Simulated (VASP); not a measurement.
## SrH2O2: electric field gradients with PBE

SrH2O2:

```
Sr H O
1.0
     9.83839    0.00000    0.00000
     0.00000    3.91296    0.00000
     0.00000    0.00000    6.01057
Sr H O
4 8 8
Direct
  0.34048 0.75000 0.60243
  0.65952 0.25000 0.39757
  0.15952 0.25000 0.10243
  0.84048 0.75000 0.89757
  0.02647 0.75000 0.37126
  0.97353 0.25000 0.62874
  0.47353 0.25000 0.87126
  0.52647 0.75000 0.12874
  0.40793 0.25000 0.18493
  0.59207 0.75000 0.81507
  0.09207 0.75000 0.68493
  0.90793 0.25000 0.31507
  0.62481 0.75000 0.12692
  0.37519 0.25000 0.87308
  0.87519 0.25000 0.62692
  0.12481 0.75000 0.37308
  0.39365 0.25000 0.34573
  0.60635 0.75000 0.65427
  0.10635 0.75000 0.84573
  0.89365 0.25000 0.15427
```

The cell comes from a database or a generator and needn't be the stable form of this composition.

```json
{
  "Program": "VASP 6.6.1",
  "Task": "electric field gradients",
  "Functional": "PBE",
  "Potentials or basis": "VASP PAW PBE potentials, release 64 (Sr_sv, H, O)",
  "Cutoff": "520 eV",
  "k mesh": "2 × 5 × 4",
  "Occupations": "fermi-dirac, width 0.02 eV",
  "Spin": "no spin polarisation",
  "Dipole correction": "no",
  "Further INCAR settings": "LREAL = Auto; ALGO = Normal; EDIFF = 1e-08; NBANDS = 64"
}
```

```
Pressure               : 2.5 GPa
Largest force          : 0.414 eV/Å
Band gap on the k mesh : 4.22 eV, indirect (least direct gap 4.39 eV)
```

Forces on the atoms (eV/Å):
```
Sr  -0.011  0.000 -0.011
Sr   0.011  0.000  0.011
Sr   0.011  0.000 -0.011
Sr  -0.011  0.000  0.011
H   -0.334  0.000  0.012
H    0.334  0.000 -0.012
H    0.334  0.000  0.012
H   -0.334  0.000 -0.012
H    0.045  0.000 -0.411
H   -0.045  0.000  0.411
H   -0.045  0.000 -0.411
H    0.045  0.000  0.411
O    0.329  0.000 -0.011
O   -0.329  0.000  0.011
O   -0.329  0.000 -0.011
O    0.329  0.000  0.011
O   -0.049  0.000  0.406
O    0.049  0.000 -0.406
O    0.049  0.000  0.406
O   -0.049  0.000 -0.406
```

Stress tensor (GPa, compression positive):
```
2.84 0.00 0.00
0.00 1.75 0.00
0.00 0.00 2.85
```

Levels at points of the mesh, in eV from the valence-band top:
```
           k point  band 46  band 47  band 48  band 49  band 50  band 51
(0.00, 0.00, 0.00)    -0.35    -0.26    -0.17     4.22     5.73     5.74
(0.50, 0.00, 0.00)    -0.39    -0.22    -0.22     4.89     4.89     6.03
(0.00, 0.00, 0.50)    -0.39     0.00     0.00     5.66     5.66     6.58
(0.50, 0.00, 0.50)    -0.38    -0.01    -0.01     5.78     5.78     6.52
```

Electric field gradients, principal values (V/Å²):
| atom | Vxx | Vyy | Vzz |
| --- | --- | --- | --- |
| 1 Sr | -6.987 | -14.082 | 21.069 |
| 2 Sr | -6.987 | -14.082 | 21.069 |
| 3 Sr | -6.987 | -14.082 | 21.069 |
| 4 Sr | -6.987 | -14.082 | 21.069 |
| 5 H | -22.131 | -22.620 | 44.752 |
| 6 H | -22.131 | -22.620 | 44.752 |
| 7 H | -22.131 | -22.620 | 44.752 |
| 8 H | -22.131 | -22.620 | 44.752 |
| 9 H | -17.878 | -20.338 | 38.216 |
| 10 H | -17.878 | -20.338 | 38.216 |
| 11 H | -17.878 | -20.338 | 38.216 |
| 12 H | -17.878 | -20.338 | 38.216 |
| 13 O | -59.561 | -69.798 | 129.359 |
| 14 O | -59.561 | -69.798 | 129.359 |
| 15 O | -59.561 | -69.798 | 129.359 |
| 16 O | -59.561 | -69.798 | 129.359 |
| 17 O | -53.124 | -56.511 | 109.634 |
| 18 O | -53.124 | -56.511 | 109.634 |
| 19 O | -53.124 | -56.511 | 109.634 |
| 20 O | -53.124 | -56.511 | 109.634 |

Run time: 11 min on 1 thread of Intel(R) Xeon(R) Platinum 8488C (Sapphire Rapids) (shared host), peak memory 0.42 GiB.

Caveat: an odd mesh through Γ misses points on the zone boundary, where band edges often lie.
